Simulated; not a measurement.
Crystal: Si2Ni.

```
Ni Si
1.0
     0.00000    2.70300    2.70300
     2.70300    0.00000    2.70300
     2.70300    2.70300    0.00000
Ni Si
1 2
Direct
  0.00000 0.00000 0.00000
  0.75000 0.75000 0.75000
  0.25000 0.25000 0.25000
```

Program: an electronic-structure code. Alike in all runs: task band structure; potentials or basis all-electron LAPW, scalar-relativistic; spin collinear, ferromagnetic start; cell as given; k mesh 9 × 9 × 9; cutoff (eV) 269; smearing fermi-dirac 0.05 eV; basis error allowed 0.002 eV/atom.

Problem. Order these runs on this cell by their pressure, lowest first.
A. level r2SCAN
B. level LDA
C. level PBE

Solution. B (-4.3 GPa), A (-1.5 GPa), C (3.8 GPa).

Caveats: the starting moments weren't kept.

Timing: 3 timed runs behind this (inputs of 3 atoms) took 11 to 18 s of wall time each, on 4 threads of Intel Xeon Platinum 8488C (Sapphire Rapids). The hosts were shared, so the times are rough. The program was a development build.
